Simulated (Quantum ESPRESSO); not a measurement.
# In2Au (Fm-3m) in Quantum ESPRESSO: reference runs

Aim: a first look at In2Au with PBEsol, on the cell as given.

Program: Quantum ESPRESSO 7.5. These are calculated values, not measurements. Logs are shortened: lines on timing, memory, paths and dates and some standing lists are left out, and cuts for length are marked.

### 1 The crystal as given

The structure is cubic, space group Fm-3m (No. 225). The conventional cell has a = 6.502 Å, b = 6.502 Å, c = 6.502 Å, α = 90.00°, β = 90.00°, γ = 90.00°. Around Au (site symmetry m-3m) lie 8 In at 2.82 Å. In (site symmetry -43m) has 4 Au at 2.82 Å as nearest neighbours.

### 2 Single point, PBEsol

Contents of pw.in:

```
&CONTROL
  calculation = 'scf'
  prefix = 'pwscf'
  outdir = './tmp'
  pseudo_dir = './pseudo'
  tprnfor = .true.
  tstress = .true.
  disk_io = 'low'
/
&SYSTEM
  ibrav = 0
  nat = 3
  ntyp = 2
  ecutwfc = 56
  ecutrho = 448
  nbnd = 27
  occupations = 'smearing'
  smearing = 'fd'
  degauss = 0.00367493
/
&ELECTRONS
  conv_thr = 6d-10
  electron_maxstep = 120
  mixing_beta = 0.5
/
ATOMIC_SPECIES
Au   196.9666 au_pbesol_v1.uspp.F.UPF
In   114.8180 in_pbesol_v1.4.uspp.F.UPF
CELL_PARAMETERS angstrom
   0.0000000000    3.2510000000    3.2510000000
   3.2510000000    0.0000000000    3.2510000000
   3.2510000000    3.2510000000    0.0000000000
ATOMIC_POSITIONS crystal
Au     0.0000000000    0.0000000000    0.0000000000
In     0.7500000000    0.7500000000    0.7500000000
In     0.2500000000    0.2500000000    0.2500000000
K_POINTS automatic
7 7 7 0 0 0
```

Contents of pp_density.in:

```
&INPUTPP
  prefix = 'pwscf'
  outdir = './tmp'
  filplot = 'density.dat'
  plot_num = 0
/
&PLOT
  nfile = 1
  filepp(1) = 'density.dat'
  iflag = 3
  output_format = 6
  fileout = 'density.cube'
/
```

Contents of pp_potential.in:

```
&INPUTPP
  prefix = 'pwscf'
  outdir = './tmp'
  filplot = 'potential.dat'
  plot_num = 11
/
&PLOT
  nfile = 1
  filepp(1) = 'potential.dat'
  iflag = 3
  output_format = 6
  fileout = 'potential.cube'
/
```

Potentials or basis: GBRV 1.5 PBEsol.

Run with:

```bash
OMP_NUM_THREADS=1 mpirun -n 2 pw.x -nk 2 -in pw.in > pw.out
OMP_NUM_THREADS=1 mpirun -n 1 pp.x -in pp_density.in > pp_density.out
OMP_NUM_THREADS=1 mpirun -n 1 pp.x -in pp_potential.in > pp_potential.out
```

pw.out:

```text
This program is part of the open-source Quantum ESPRESSO suite
     for quantum simulation of materials; please cite
         "P. Giannozzi et al., J. Phys.:Condens. Matter 21 395502 (2009);
         "P. Giannozzi et al., J. Phys.:Condens. Matter 29 465901 (2017);
         "P. Giannozzi et al., J. Chem. Phys. 152 154105 (2020);
     in publications or presentations arising from this work. More details at

     Message from routine setup:
     using ibrav=0 with symmetry is DISCOURAGED, use correct ibrav instead

     K-points division:     npool     =       2
     Subspace diagonalization in iterative solution of the eigenvalue problem:
     a serial algorithm will be used

     G-vector sticks info
     --------------------
     sticks:   dense  smooth     PW     G-vecs:    dense   smooth      PW
     Sum        2335    1159    349                74249    26301    4279

     Using Slab Decomposition

     bravais-lattice index     =            0
     lattice parameter (alat)  =       8.6882  a.u.
     unit-cell volume          =     463.7431 (a.u.)^3
     number of atoms/cell      =            3
     number of atomic types    =            2
     number of electrons       =        37.00
     number of Kohn-Sham states=           27
     kinetic-energy cutoff     =      56.0000  Ry
     charge density cutoff     =     448.0000  Ry
     scf convergence threshold =      6.0E-10
     mixing beta               =       0.5000
     number of iterations used =            8  plain     mixing
     Exchange-correlation= SLA  PW   PSX  PSC
                           (   1   4  10   8   0   0   0)

     celldm(1)=   8.688220  celldm(2)=   0.000000  celldm(3)=   0.000000
     celldm(4)=   0.000000  celldm(5)=   0.000000  celldm(6)=   0.000000

     crystal axes: (cart. coord. in units of alat)
               a(1) = (   0.000000   0.707107   0.707107 )
               a(2) = (   0.707107   0.000000   0.707107 )
               a(3) = (   0.707107   0.707107   0.000000 )

     reciprocal axes: (cart. coord. in units 2 pi/alat)
               b(1) = ( -0.707107  0.707107  0.707107 )
               b(2) = (  0.707107 -0.707107  0.707107 )
               b(3) = (  0.707107  0.707107 -0.707107 )

     PseudoPot. # 1 for Au read from file:
     au_pbesol_v1.uspp.F.UPF
     Pseudo is Ultrasoft + core correction, Zval = 11.0
     Generated by new atomic code, or converted to UPF format
     Using radial grid of  985 points,  7 beta functions with:
                l(1) =   0
                l(2) =   0
                l(3) =   1
                l(4) =   1
                l(5) =   2
                l(6) =   2
                l(7) =   3
     Q(r) pseudized with  6 coefficients,  rinner =    1.900   1.900   1.900
                                                       1.900   1.900   1.900
                                                       1.900

     PseudoPot. # 2 for In read from file:
     in_pbesol_v1.4.uspp.F.UPF
     Pseudo is Ultrasoft + core correction, Zval = 13.0
     Generated by new atomic code, or converted to UPF format
     Using radial grid of  889 points,  6 beta functions with:
                l(1) =   0
                l(2) =   0
                l(3) =   1
                l(4) =   1
                l(5) =   2
                l(6) =   2
     Q(r) pseudized with  6 coefficients,  rinner =    1.400   1.400   1.400
                                                       1.400   1.400

     atomic species   valence    mass     pseudopotential
     Au               11.00   196.96660     Au( 1.00)
     In               13.00   114.81800     In( 1.00)

     48 Sym. Ops., with inversion, found

   Cartesian axes

     site n.     atom                  positions (alat units)
         1        Au     tau(   1) = (   0.0000000   0.0000000   0.0000000  )
         2        In     tau(   2) = (   1.0606602   1.0606602   1.0606602  )
         3        In     tau(   3) = (   0.3535534   0.3535534   0.3535534  )

     number of k points=    20  Fermi-Dirac smearing, width (Ry)=  0.0037
                       cart. coord. in units 2pi/alat
        k(    1) = (   0.0000000   0.0000000   0.0000000), wk =   0.0058309
        k(    2) = (   0.1010153   0.1010153  -0.1010153), wk =   0.0466472
        k(    3) = (   0.2020305   0.2020305  -0.2020305), wk =   0.0466472
        k(    4) = (   0.3030458   0.3030458  -0.3030458), wk =   0.0466472
        k(    5) = (   0.2020305  -0.0000000   0.0000000), wk =   0.0349854
        k(    6) = (   0.3030458   0.1010153  -0.1010153), wk =   0.1399417
[... 12 lines left out ...]
        k(   19) = (  -0.1010153  -0.5050763   0.7071068), wk =   0.1399417
        k(   20) = (   0.0000000  -0.4040610   0.6060915), wk =   0.1399417

     Dense  grid:    74249 G-vectors     FFT dimensions: (  60,  60,  60)

     Smooth grid:    26301 G-vectors     FFT dimensions: (  45,  45,  45)

     Initial potential from superposition of free atoms

     starting charge      33.9999, renormalised to      37.0000
     Starting wfcs are   27 randomized atomic wfcs

     Self-consistent Calculation

     iteration #  1     ecut=    56.00 Ry     beta= 0.50
     Davidson diagonalization with overlap
     ethr =  1.00E-02,  avg # of iterations =  5.7

     total energy              =    -379.29611934 Ry
     estimated scf accuracy    <       5.77713909 Ry

     iteration #  2     ecut=    56.00 Ry     beta= 0.50
     Davidson diagonalization with overlap
     ethr =  1.00E-02,  avg # of iterations =  2.1
[... 57 lines left out ...]
     total energy              =    -381.18118191 Ry
     estimated scf accuracy    <          2.1E-09 Ry

     iteration # 11     ecut=    56.00 Ry     beta= 0.50
     Davidson diagonalization with overlap
     ethr =  5.58E-12,  avg # of iterations =  2.3

     End of self-consistent calculation

          k = 0.0000 0.0000 0.0000 (  3287 PWs)   bands (ev):

    -3.2768  -3.2768  -3.1231  -3.1231  -3.1231  -2.8411  -2.8411  -2.8411
    -2.6380  -2.6380   1.5181   5.9028   5.9028   5.9028   6.7683   6.7683
    11.8541  14.6381  14.6381  14.6381  15.3157  15.3157  15.3157  15.6992
    17.1256  17.1256  17.1256

          k = 0.1010 0.1010-0.1010 (  3302 PWs)   bands (ev):

    -3.2462  -3.2462  -3.1226  -3.1084  -3.1084  -2.8538  -2.8538  -2.8469
    -2.6720  -2.6720   1.7627   5.7412   5.9687   5.9687   6.7429   6.7429
    11.2166  13.0069  13.8497  13.8497  15.4310  15.7807  15.7807  16.5308
    17.3632  17.3632  18.7751
[... 8 lines left out ...]
          k = 0.3030 0.3030-0.3030 (  3269 PWs)   bands (ev):

    -3.0584  -3.0386  -3.0386  -3.0091  -3.0091  -2.9455  -2.9455  -2.9393
    -2.8916  -2.8916   3.3624   5.1447   6.1674   6.1674   6.7462   6.7462
     7.1811  12.4867  12.4867  13.2632  14.4123  15.2326  15.2326  19.6047
    20.2069  20.2069  22.4216

          k = 0.2020-0.0000 0.0000 (  3287 PWs)   bands (ev):

    -3.2667  -3.2093  -3.1407  -3.0965  -3.0965  -2.8619  -2.8619  -2.8362
    -2.7225  -2.6396   1.8469   5.7158   5.9853   5.9853   6.6979   6.7617
    11.6237  12.7529  12.7529  12.8947  15.5832  15.7497  16.9405  16.9405
    18.1211  18.1211  18.1557

          k = 0.3030 0.1010-0.1010 (  3280 PWs)   bands (ev):

    -3.2292  -3.1444  -3.1234  -3.0619  -3.0606  -2.8955  -2.8918  -2.8481
    -2.8157  -2.6753   2.4072   5.4633   6.1049   6.1108   6.6368   6.7494
     9.8608  11.6244  11.9181  13.0920  15.5589  16.1220  16.7326  17.0212
    19.0030  19.4096  21.2158
[... 22 lines left out ...]
          k =-0.0000-0.2020 0.2020 (  3281 PWs)   bands (ev):

    -3.2303  -3.1682  -3.1265  -3.0933  -3.0688  -2.8897  -2.8688  -2.8498
    -2.7615  -2.6847   2.1650   5.5492   6.0273   6.0820   6.6761   6.7501
    10.5571  10.9322  14.0513  14.0648  14.7398  15.1264  16.1799  17.3383
    17.5007  19.5245  20.3198

          k = 0.4041-0.0000 0.0000 (  3291 PWs)   bands (ev):

    -3.2440  -3.1799  -3.0581  -3.0361  -3.0361  -2.9157  -2.9086  -2.9086
    -2.8186  -2.6432   2.8286   5.3564   6.2315   6.2315   6.5056   6.7467
     9.9795  10.9469  10.9469  11.3939  14.4644  18.2603  18.3774  18.3774
    20.4061  20.5747  20.5747

          k = 0.5051 0.1010-0.1010 (  3272 PWs)   bands (ev):

    -3.2079  -3.1770  -3.0112  -3.0001  -2.9971  -2.9718  -2.9466  -2.9392
    -2.8286  -2.6793   3.6662   5.1852   6.2048   6.3670   6.6054   6.7394
     8.2721   9.5888  10.4772  12.2431  14.8536  18.0390  18.4121  19.1438
    21.6734  21.6926  22.4913

          k =-0.1010-0.5051 0.5051 (  3270 PWs)   bands (ev):

    -3.1300  -3.1299  -3.0897  -3.0070  -2.9818  -2.9576  -2.9508  -2.8805
    -2.8660  -2.7754   4.4451   5.1113   6.0690   6.4273   6.6732   6.7935
     7.1294   8.6620  10.7238  12.8025  16.5204  17.2835  17.6768  19.3689
    20.2093  20.7040  23.3187

          k = 0.0000-0.4041 0.4041 (  3274 PWs)   bands (ev):

    -3.1453  -3.0843  -3.0276  -3.0225  -3.0214  -2.9462  -2.9210  -2.9081
    -2.8916  -2.8009   3.8790   5.1649   6.1499   6.3979   6.5802   6.6997
     8.2020   8.2460  11.6205  13.3153  16.2711  16.7202  17.3905  19.1441
    19.4703  19.6757  22.2519

          k = 0.6061-0.0000 0.0000 (  3286 PWs)   bands (ev):

    -3.2257  -3.2099  -3.0625  -2.9866  -2.9866  -2.9462  -2.9462  -2.9381
    -2.8095  -2.6460   4.4027   5.1137   6.0164   6.5368   6.5368   6.7345
     7.6546   9.8100   9.8100  11.3096  14.0201  20.0976  20.0976  21.0151
    21.8402  22.6172  22.6178

          k =-0.0000-0.6061 0.6061 (  3284 PWs)   bands (ev):

    -3.1985  -3.1916  -3.0908  -2.9717  -2.9703  -2.9689  -2.9613  -2.9047
    -2.8235  -2.6811   5.0382   5.2167   5.5012   6.5753   6.6886   6.8163
     7.1298   8.7806   9.9045  12.0758  14.6376  19.4169  19.4284  20.6179
    21.5133  21.7888  23.3695

          k = 0.4041 0.2020 0.0000 (  3274 PWs)   bands (ev):

    -3.2008  -3.1450  -3.0355  -3.0244  -3.0069  -2.9490  -2.9394  -2.9065
    -2.8450  -2.7049   3.1060   5.2774   6.1461   6.2860   6.5867   6.7632
     9.1352   9.4375  11.4229  13.5289  15.5560  15.7705  17.4335  18.7171
    19.4030  21.5396  21.9628

          k =-0.2020-0.4041 0.6061 (  3278 PWs)   bands (ev):

    -3.1388  -3.1085  -3.0463  -3.0197  -2.9940  -2.9491  -2.9448  -2.9031
    -2.8772  -2.7871   4.0369   5.1321   6.1574   6.3756   6.6140   6.7806
     7.4241   9.0943  10.6847  14.2573  14.9578  16.8787  18.1807  18.7285
    19.5566  21.0678  23.1206

          k =-0.1010-0.5051 0.7071 (  3298 PWs)   bands (ev):

    -3.1836  -3.1675  -3.0776  -2.9942  -2.9812  -2.9587  -2.9500  -2.9034
    -2.8381  -2.7105   4.5640   5.0995   5.9825   6.5463   6.6023   6.8140
     7.4863   8.6573   9.7034  13.1011  15.1401  17.2325  19.7918  19.9653
    20.8225  22.4437  22.7459

          k = 0.0000-0.4041 0.6061 (  3286 PWs)   bands (ev):

    -3.1286  -3.1254  -3.1155  -3.0442  -2.9708  -2.9609  -2.9276  -2.8686
    -2.8353  -2.7929   4.8482   5.1214   6.0426   6.3294   6.5581   6.8744
     7.5061   7.9157   9.8130  14.0791  16.0564  16.6555  17.8958  19.6028
    21.0865  21.8238  22.9254

     the Fermi energy is    11.5986 ev

!    total energy              =    -381.18118191 Ry
     estimated scf accuracy    <          1.5E-11 Ry
     smearing contrib. (-TS)   =      -0.00104428 Ry
     internal energy E=F+TS    =    -381.18013763 Ry

     The total energy is F=E-TS. E is the sum of the following terms:
     one-electron contribution =     -81.50185823 Ry
     hartree contribution      =      75.71792146 Ry
     xc contribution           =    -136.81160267 Ry
     ewald contribution        =    -238.58459819 Ry

     convergence has been achieved in  11 iterations

     Forces acting on atoms (cartesian axes, Ry/au):

     atom    1 type  1   force =     0.00000000    0.00000000    0.00000000
     atom    2 type  2   force =     0.00000000    0.00000000    0.00000000
     atom    3 type  2   force =     0.00000000    0.00000000    0.00000000

     Total force =     0.000000     Total SCF correction =     0.000000

     Computing stress (Cartesian axis) and pressure

          total   stress  (Ry/bohr**3)                   (kbar)     P=       11.07
   0.00007527  -0.00000000   0.00000000           11.07       -0.00        0.00
  -0.00000000   0.00007527  -0.00000000           -0.00       11.07       -0.00
   0.00000000  -0.00000000   0.00007527            0.00       -0.00       11.07

=------------------------------------------------------------------------------=
   JOB DONE.
=------------------------------------------------------------------------------=
```

Wall time 45 s (2 MPI ranks of Arm Neoverse V1, shared host); peak memory 0.62 GiB.

What came out:

- Free energy: -5186.2342 eV
- Pressure: 1.1 GPa
- Band gap on the k mesh: none (metal or under the smearing width)

Levels at points of the mesh, in eV from the Fermi level:
```
           k point  band 15  band 16  band 17  band 18  band 19  band 20  band 21  band 22
(0.00, 0.00, 0.00)    -4.83    -4.83     0.26     3.04     3.04     3.04     3.72     3.72
```
